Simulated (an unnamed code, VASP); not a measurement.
**One calculation of ZrS, two programs**

```xyz
2
Lattice="0.0000 2.5839 2.5839 2.5839 0.0000 2.5839 2.5839 2.5839 0.0000" Properties=species:S:1:pos:R:3 pbc="T T T"
Zr    0.0000    0.0000    0.0000
S     2.5839    2.5839    2.5839
```

Alike in both runs: functional PBE; dispersion D3(BJ); k mesh 14 × 14 × 14; occupations gaussian, width 0.1 eV; no spin polarisation.

The unnamed code relaxed the structure, and its values are those at the end. VASP's run is a single point on that final structure, the one shown.

```csv
,VASP,unnamed code
version,VASP 6.6.1,unnamed code
potentials or method,"VASP PAW PBE potentials, release 64 (Zr_sv, S)","scalar-relativistic, plane waves, PAW"
plane-wave cutoff (eV),520,420
valence electrons in the cell,18,18
```

|  | VASP | unnamed code | unnamed code less VASP |
| --- | --- | --- | --- |
| gap on the k mesh at the Fermi level (eV) | none | none | - |
| pressure (GPa) | 0.0 | 0.0 | -0.04 |

A gap of «none» marks a metal or a gap that the smearing closes.

Caveats: pairwise dispersion overbinds metals, which lowers pressure and volume.

Cost of the runs:

- unnamed code: 18 s of wall time on 1 thread of an Arm Neoverse V1, started by `dft run input.yaml --threads 1 --pin off --max-ram 2560MiB --backend cpu --events-out ev --progress --plain --runs-dir out`.

Each run was timed once on a shared host, so it is rough. The unnamed code's time covers its whole relaxation, of 5 steps. The unnamed code was a development build. These times show the scale of the cost.
